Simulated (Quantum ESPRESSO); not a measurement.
Crystal: CdH2O2.

```
Cd O H
1.0
     3.83982    0.00000    0.00000
    -1.91991    3.32538    0.00000
     0.00000    0.00000    4.44139
Cd O H
1 2 2
Direct
  0.33333 0.66667 0.98730
  0.66667 0.33333 0.21189
  0.00000 0.00000 0.78619
  0.66667 0.33333 0.43189
  0.00000 0.00000 0.00808
```

The cell comes from a database or a generator and needn't be the stable form of this composition.

| Item | Value |
| --- | --- |
| Program | Quantum ESPRESSO 7.5 |
| Task | single point |
| Functional | PBE |
| Potentials or basis | SSSP 1.3 efficiency PBE |
| Cutoff | 816 eV |
| Density cutoff | 6531 eV |
| k mesh | 8 × 8 × 6 |
| Occupations | fermi-dirac, width 0.05 eV |
| Spin | no spin polarisation |

On this cell: pressure -1.2 GPa; largest force 0.309 eV/Å; band gap on the k mesh 1.22 eV, indirect (least direct gap 1.73 eV).

The same run follows on a disturbed copy (atoms moved at random, drawn with an rms of 0.05 Å):

```
Cd O H
1.0
     3.83982    0.00000    0.00000
    -1.91991    3.32538    0.00000
     0.00000    0.00000    4.44139
Cd O H
1 2 2
Direct
  0.32732 0.66417 0.97982
  0.68154 0.32551 0.20112
  0.00608 0.00411 0.78846
  0.66579 0.33065 0.42661
  0.99059 0.97986 0.00745
```

Task: What changes?

Result: The energy moves by +5.8 meV/atom; pressure -1.0 GPa; largest force 1.282 eV/Å; band gap on the k mesh 1.19 eV, indirect (least direct gap 1.68 eV).

Forces on the atoms (eV/Å):
```
Cd   0.265 -0.125 -0.078
O   -0.325  0.079  1.238
O   -0.014 -0.067 -0.248
H    0.167 -0.029 -1.239
H   -0.094  0.141  0.328
```

Stress tensor (GPa, compression positive):
```
 0.80 -0.38  0.19
-0.38 -1.61  0.23
 0.19  0.23 -2.21
```

A k mesh can miss the band edges.

Cost: of two timed runs behind this (PBE single point; inputs of 5 atoms), the shorter needed 64 s of wall time and the longer 3.3 min, on one thread of Intel Xeon Platinum 8259CL (Skylake/Cascade Lake). Launch command of the longer: `OMP_NUM_THREADS=1 pw.x -in pw.in > pw.out`. The hosts were shared with other jobs, which can slow a run.
